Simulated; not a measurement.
CuPt, DFT, r2SCAN, all-electron LAPW, scalar-relativistic, run on 1 thread of Intel(R) Xeon(R) Platinum 8488C (Sapphire Rapids) on a shared host.

Structure from Materials Project entry mp-644311 (possibly hypothetical), not relaxed further. The listed cell was then made from it by scaling, straining or moving an atom.

Command: `dft run input.yaml --threads 1 --pin off --max-ram 2048MiB --backend cpu --events-out ev --progress --plain --runs-dir out`

```yaml
crystal:
  lattice:
    - [1.3802239865, 0.7968726902, 4.3003094872]
    - [-1.3802239865, 0.7968726902, 4.3003094872]
    - [0.0, -1.5937453804, 4.3003094872]
  atoms:
    - { symbol: Cu, position: [0.0, 0.0, 0.0] }
    - { symbol: Pt, position: [0.5, 0.5, 0.5] }
kpoints:
  mp_grid: { grid: [17, 17, 17] }
scf:
  occupations: { method: fermi_dirac, width: 0.08 }
hamiltonian:
  xc: r2scan
  pseudopotentials: { kind: all_electron, lapw: { basis_error: 0.0005 } }
output:
  forces: true
  stress: true
  eigenvalues: true
```

(1) How large is the problem that the program sets up?

(2) About how long does it take, and how much memory does it use?

(3) And the same cell and mesh by PAW with the default files, asked for forces, stress, eigenvalues, efg, on the same hardware?

(4) And the same cell and mesh by crystal-made all-electron datasets, asked for forces, stress, eigenvalues, efg, on the same hardware?

## Answers

(1) 489 irreducible k-points, 337 plane waves at Γ, 37 bands.

(2) 2.9 min of wall time for 13 SCF iterations, with a peak of 1.9 GiB. Times on shared machines scatter by tens of per cent.

(3) 25 s, peak memory 0.82 GiB.

(4) 110 s, peak memory 1.6 GiB.
